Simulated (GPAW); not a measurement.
# HfTe2 (P-3m1) in GPAW: relaxation of cell and atoms with SOGGA

Aim: the relaxation of cell and atoms of HfTe2 with SOGGA.

Program: GPAW 26.7.0. These are calculated values, not measurements. Logs are shortened: lines on timing, memory, paths and dates and some standing lists are left out, and cuts for length are marked. The log counts tension as positive stress, the text compression.

### Step 1. The crystal as given

Symmetry: P-3m1, No. 164, trigonal system. Conventional cell: a = 3.992 Å, b = 3.992 Å, c = 7.032 Å, α = 90.00°, β = 90.00°, γ = 120.00°. Around Hf (site symmetry -3m) lie 6 Te at 2.89 Å. Te (site symmetry 3m) is surrounded by 3 Hf at 2.89 Å.

The cell is a database's computed one.

### Step 2. Relaxation of cell and atoms, SOGGA

run.py

```python
from ase.filters import FrechetCellFilter
from ase.io import read, write
from ase.optimize import FIRE
from gpaw import GPAW, PW, setup_paths

setup_paths.insert(0, '.')

atoms = read('POSCAR')

calc = GPAW(mode=PW(600),
            xc='GGA_X_SOGGA+GGA_C_PBE_SOL',
            kpts={'size': (6, 6, 3), 'gamma': True},
            occupations={'name': 'fermi-dirac', 'width': 0.05},
            nbands=24,
            convergence={'density': 1e-06, 'energy': 1e-06, 'eigenstates': 1e-10},
            maxiter=150,
            txt='gpaw.txt')
atoms.calc = calc
opt = FIRE(FrechetCellFilter(atoms), trajectory='relax.traj', logfile='-')
done = opt.run(fmax=0.05, steps=40)
calc.write('gs.gpw')
write('result.traj', atoms)
print('Converged:', done)
print('Cell:', atoms.cell.cellpar().round(4))
print('Volume:', round(atoms.get_volume(), 4))
print(atoms.get_scaled_positions().round(5))
```

POSCAR

```
HfTe2
1.0
    3.9924001523      0.0000000000      0.0000000000
   -1.9962000762      3.4575199540      0.0000000000
    0.0000000000      0.0000000000      7.0323627100
Hf Te
1 2
Direct
    0.0000000000      0.0000000000      0.0000000000
    0.6666666667      0.3333333333      0.7526993500
    0.3333333333      0.6666666667      0.2473006500
```

Potentials or basis: PAW data sets generated in the run's folder for this functional, pw.

The run is started by

```bash
gpaw-setup -f GGA_X_SOGGA+GGA_C_PBE_SOL Hf Te
OMP_NUM_THREADS=1 python run.py
```

gpaw.txt:

```text
__  _  _
 | _ |_)|_||  |
 |__||  | ||/\| - 26.7.0

Input parameters:
  mode=PW(ecut=600.0),
  convergence={'density': 1e-06, 'energy': 1e-06, 'eigenstates': 1e-10},
  kpts=MonkhorstPack(size=(6, 6, 3), gamma=True),
  maxiter=150,
  nbands=24,
  occupations=Occupations(name='fermi-dirac', width=0.05),
  xc=XC(name='GGA_X_SOGGA+GGA_C_PBE_SOL')

Diagonalizing LCAO Hamiltonian
Converting LCAO to pw mode

             Te

         Te

       Hf

Atoms  # Å, Bohr magnetons
|   | symbol |         x |        y |        z |    initial magnetic moments |
|---|--------|-----------|----------|----------|-----------------------------|
| 0 |     Hf |  0.000000 | 0.000000 | 0.000000 | ( 0.0000,  0.0000,  0.0000) |
| 1 |     Te |  1.996200 | 1.152507 | 5.293255 | ( 0.0000,  0.0000,  0.0000) |
| 2 |     Te | -0.000000 | 2.305013 | 1.739108 | ( 0.0000,  0.0000,  0.0000) |

Unit cell  # Å
| periodic |         x |        y |        z |  lengths |     angles |
|----------|-----------|----------|----------|----------|------------|
|      yes |  3.992400 | 0.000000 | 0.000000 | 3.992400 |  90.000000 |
|      yes | -1.996200 | 3.457520 | 0.000000 | 3.992400 |  90.000000 |
|      yes |  0.000000 | 0.000000 | 7.032363 | 7.032363 | 120.000000 |

Number of symmetries: 12
Symmetry operations  # r_c * U_cc + t_c -> r_c
|    | kind |            matrix            |
|----|------|------------------------------|
|  0 |  σ   |  1, 1, 0,  0,-1, 0,  0, 0, 1 |
|  1 |  S6  |  1, 1, 0, -1, 0, 0,  0, 0,-1 |
|  2 |  E   |  1, 0, 0,  0, 1, 0,  0, 0, 1 |
|  3 |  C2  |  1, 0, 0, -1,-1, 0,  0, 0,-1 |
|  4 |  C2  |  0, 1, 0,  1, 0, 0,  0, 0,-1 |
|  5 |  C3  |  0, 1, 0, -1,-1, 0,  0, 0, 1 |
|  6 |  S6  |  0,-1, 0,  1, 1, 0,  0, 0,-1 |
|  7 |  σ   |  0,-1, 0, -1, 0, 0,  0, 0, 1 |
|  8 |  σ   | -1, 0, 0,  1, 1, 0,  0, 0, 1 |
|  9 |  i   | -1, 0, 0,  0,-1, 0,  0, 0,-1 |
| 10 |  C3  | -1,-1, 0,  1, 0, 0,  0, 0, 1 |
| 11 |  C2  | -1,-1, 0,  0, 1, 0,  0, 0,-1 |
[... 914 lines left out ...]
|         16 |         9.983 |     0.000 |
|         17 |        10.081 |     0.000 |
|        ... |               |           |
|         23 |        16.730 |     0.000 |

No gap
No difference between direct/indirect transitions

Stress tensor  # eV/Ang^3
|         x |        y |         z |
|-----------|----------|-----------|
|  0.008648 | 0.000000 | -0.000000 |
|  0.000000 | 0.008648 |  0.000000 |
| -0.000000 | 0.000000 | -0.000449 |

Forces  # eV/Ang
|        x |        y |        z |
|----------|----------|----------|
|  0.00000 |  0.00000 |  0.00000 |  # Hf   0
| -0.00000 |  0.00000 | -0.19930 |  # Te   1
|  0.00000 | -0.00000 |  0.19930 |  # Te   2
[... 475 lines left out ...]
Stress tensor  # eV/Ang^3
|         x |         y |         z |
|-----------|-----------|-----------|
| -0.000236 | -0.000000 |  0.000000 |
| -0.000000 | -0.000236 |  0.000000 |
|  0.000000 |  0.000000 | -0.004730 |

Forces  # eV/Ang
|       x |        y |        z |
|---------|----------|----------|
| 0.00000 |  0.00000 |  0.00000 |  # Hf   0
| 0.00000 |  0.00000 | -0.31294 |  # Te   1
| 0.00000 | -0.00000 |  0.31294 |  # Te   2

Interpolating wave functions to new cell

             Te

         Te

       Hf
[... 467 lines left out ...]
Stress tensor  # eV/Ang^3
|         x |         y |         z |
|-----------|-----------|-----------|
| -0.003874 | -0.000000 | -0.000000 |
| -0.000000 | -0.003874 | -0.000000 |
| -0.000000 | -0.000000 |  0.000060 |

Forces  # eV/Ang
|        x |       y |        z |
|----------|---------|----------|
|  0.00000 | 0.00000 |  0.00000 |  # Hf   0
| -0.00000 | 0.00000 | -0.18244 |  # Te   1
|  0.00000 | 0.00000 |  0.18244 |  # Te   2

Interpolating wave functions to new cell

             Te

         Te

       Hf
[... 2671 lines left out ...]
Atoms  # Å, Bohr magnetons
|   | symbol |         x |        y |         z |    initial magnetic moments |
|---|--------|-----------|----------|-----------|-----------------------------|
| 0 |     Hf |  0.000000 | 0.000000 | -0.000000 | ( 0.0000,  0.0000,  0.0000) |
| 1 |     Te |  1.938180 | 1.119009 |  5.129142 | ( 0.0000,  0.0000,  0.0000) |
| 2 |     Te | -0.000000 | 2.238018 |  1.778956 | ( 0.0000,  0.0000,  0.0000) |

Unit cell  # Å
| periodic |
[... cut ...]
riteria:
- Maximum integral of absolute [dens]ity change: 1e-06 electrons / valence electron
- Maximum [total energy] change in last 3 cyles: 1e-06 eV / valence electron
- Maximum integral of absolute [eigenst]ate change: 1e-10 eV^2 / valence electron
maximum number of iterations: 150

SCF iterations
|iter     | |      energy | eigst |  dens |
|---------|-|-------------|-------|-------|
|iter:   1| |  -17.847843 | -2.00 |       |
|iter:   2| |  -17.838865 | -4.56 | -1.94 |
|iter:   3| |  -17.827702 | -4.07 | -2.07 |
|iter:   4| |  -17.827249 | -4.99 | -2.58 |
|iter:   5| |  -17.827048 | -5.15 | -2.87 |
|iter:   6| |  -17.827033 | -6.29 | -3.43 |
|iter:   7| |  -17.827032c| -7.49 | -4.03 |
|iter:   8| |  -17.827033c| -8.36 | -4.43 |
|iter:   9| |  -17.827033c| -9.73 | -5.21 |
|iter:  10| |  -17.827033c|-10.38c| -6.03c|
[... 281 lines left out ...]
|         15 |        10.528 |     0.000 |
|         16 |        10.528 |     0.000 |
|        ... |               |           |
|         23 |        17.234 |     0.000 |

No gap
No difference between direct/indirect transitions

Stress tensor  # eV/Ang^3
|         x |        y |         z |
|-----------|----------|-----------|
|  0.000915 | 0.000000 | -0.000000 |
|  0.000000 | 0.000915 |  0.000000 |
| -0.000000 | 0.000000 |  0.003187 |

Forces  # eV/Ang
|        x |        y |        z |
|----------|----------|----------|
|  0.00000 | -0.00000 |  0.00000 |  # Hf   0
| -0.00000 |  0.00000 | -0.07949 |  # Te   1
|  0.00000 | -0.00000 |  0.07949 |  # Te   2
[... 222 lines left out ...]
|         15 |        10.552 |     0.000 |
|         16 |        10.552 |     0.000 |
|        ... |               |           |
|         23 |        17.267 |     0.000 |

No gap
No difference between direct/indirect transitions

Stress tensor  # eV/Ang^3
|        x |         y |         z |
|----------|-----------|-----------|
| 0.001277 |  0.000000 | -0.000000 |
| 0.000000 |  0.001277 | -0.000000 |
| 0.000000 | -0.000000 |  0.002791 |

Forces  # eV/Ang
|        x |        y |        z |
|----------|----------|----------|
|  0.00000 | -0.00000 |  0.00000 |  # Hf   0
|  0.00000 |  0.00000 | -0.08426 |  # Te   1
| -0.00000 |  0.00000 |  0.08426 |  # Te   2
[... 222 lines left out ...]
|         15 |        10.590 |     0.000 |
|         16 |        10.590 |     0.000 |
|        ... |               |           |
|         23 |        17.316 |     0.000 |

No gap
No difference between direct/indirect transitions

Stress tensor  # eV/Ang^3
|         x |        y |         z |
|-----------|----------|-----------|
|  0.001482 | 0.000000 | -0.000000 |
|  0.000000 | 0.001482 |  0.000000 |
| -0.000000 | 0.000000 |  0.002365 |

Forces  # eV/Ang
|        x |        y |        z |
|----------|----------|----------|
|  0.00000 | -0.00000 |  0.00000 |  # Hf   0
| -0.00000 |  0.00000 | -0.08497 |  # Te   1
|  0.00000 | -0.00000 |  0.08497 |  # Te   2
[... 466 lines left out ...]
|         15 |        10.710 |     0.000 |
|         16 |        10.710 |     0.000 |
|        ... |               |           |
|         23 |        17.475 |     0.000 |

No gap
No difference between direct/indirect transitions

Stress tensor  # eV/Ang^3
|        x |        y |         z |
|----------|----------|-----------|
| 0.001224 | 0.000000 | -0.000000 |
| 0.000000 | 0.001224 | -0.000000 |
| 0.000000 | 0.000000 |  0.001350 |

Forces  # eV/Ang
|        x |        y |        z |
|----------|----------|----------|
| -0.00000 | -0.00000 |  0.00000 |  # Hf   0
|  0.00000 |  0.00000 | -0.06276 |  # Te   1
|  0.00000 | -0.00000 |  0.06276 |  # Te   2
[... 238 lines left out ...]
Forces  # eV/Ang
|        x |        y |        z |
|----------|----------|----------|
| -0.00000 |  0.00000 |  0.00000 |  # Hf   0
|  0.00000 | -0.00000 | -0.03458 |  # Te   1
| -0.00000 |  0.00000 |  0.03458 |  # Te   2

# Writing to gs.gpw (mode='')
```

stdout:

```text
Step          Energy          fmax
FIRE:    0      -17.765075        0.581762
FIRE:    1      -17.771980        0.524281
FIRE:    2      -17.782944        0.416204
FIRE:    3      -17.794013        0.272872
FIRE:    4      -17.802660        0.278807
FIRE:    5      -17.809202        0.311081
[... 19 lines left out ...]
FIRE:   25      -17.844217        0.059793
FIRE:   26      -17.846667        0.032698
Converged: True
Cell: [  3.8805   3.8805   6.6494  90.      90.     120.    ]
Volume: 86.7143
[[0.      0.      0.     ]
 [0.66667 0.33333 0.7331 ]
 [0.33333 0.66667 0.2669 ]]
```

Wall time 6.1 min (1 thread of AMD EPYC 9R14 (Zen 4), shared host); peak memory 0.36 GiB.

Results:

```yaml
Free_energy: -17.8467 eV
Relaxed_volume: 28.90 Å³/atom
Relaxed_cell: a = 3.880 Å, b = 3.880 Å, c = 6.649 Å, α = 90.00°, β = 90.00°, γ = 120.00°
Space_group_after_relaxing_to_0.05_Å: P-3m1 (No. 164)
Energy_gained_by_relaxing: 27.0 meV/atom
Ionic_steps: 27
Pressure_after_relaxing: -0.1 GPa
Largest_force_after_relaxing: 0.035 eV/Å
Band_gap_on_the_k_mesh: none (metal or under the smearing width)
```

Forces on the atoms (eV/Å):
```
Hf   0.000  0.000  0.000
Te   0.000  0.000 -0.035
Te   0.000  0.000  0.035
```

Step by step:
```tsv
step	energy change (eV)	largest force (eV/Å)	pressure (GPa)	volume (Å³)
1	0.0000	0.0170	-2.31	97.07
2	-0.0070	0.0264	-2.05	96.62
3	-0.0180	0.1047	-1.55	95.78
4	-0.0292	0.1993	-0.90	94.66
5	-0.0379	0.2803	-0.23	93.41
6	-0.0445	0.3129	0.28	92.24
7	-0.0503	0.2789	0.50	91.28
8	-0.0549	0.1824	0.41	90.57
9	-0.0565	0.0329	0.04	90.02
10	-0.0567	0.0333	0.04	90.02
11	-0.0570	0.0341	0.03	90.03
12	-0.0575	0.0353	0.02	90.03
13	-0.0581	0.0370	0.00	90.04
14	-0.0588	0.0391	-0.02	90.05
15	-0.0596	0.0417	-0.04	90.05
16	-0.0604	0.0447	-0.07	90.05
17	-0.0614	0.0486	-0.10	90.04
18	-0.0625	0.0533	-0.13	90.02
19	-0.0638	0.0591	-0.17	89.97
20	-0.0651	0.0658	-0.20	89.90
21	-0.0666	0.0728	-0.24	89.77
22	-0.0684	0.0795	-0.27	89.56
23	-0.0705	0.0843	-0.29	89.27
24	-0.0730	0.0850	-0.28	88.85
25	-0.0759	0.0788	-0.26	88.30
26	-0.0787	0.0628	-0.20	87.59
27	-0.0809	0.0346	-0.11	86.71
```

Final structure:
```
CELL_PARAMETERS angstrom
3.88050 0.00000 0.00000
-1.94025 3.36061 0.00000
0.00000 0.00000 6.64944
ATOMIC_POSITIONS crystal
Hf 0.00000 0.00000 0.00000
Te 0.66667 0.33333 0.73310
Te 0.33333 0.66667 0.26690
```

Caveat: the real-space grid changes only in steps as the cell moves.
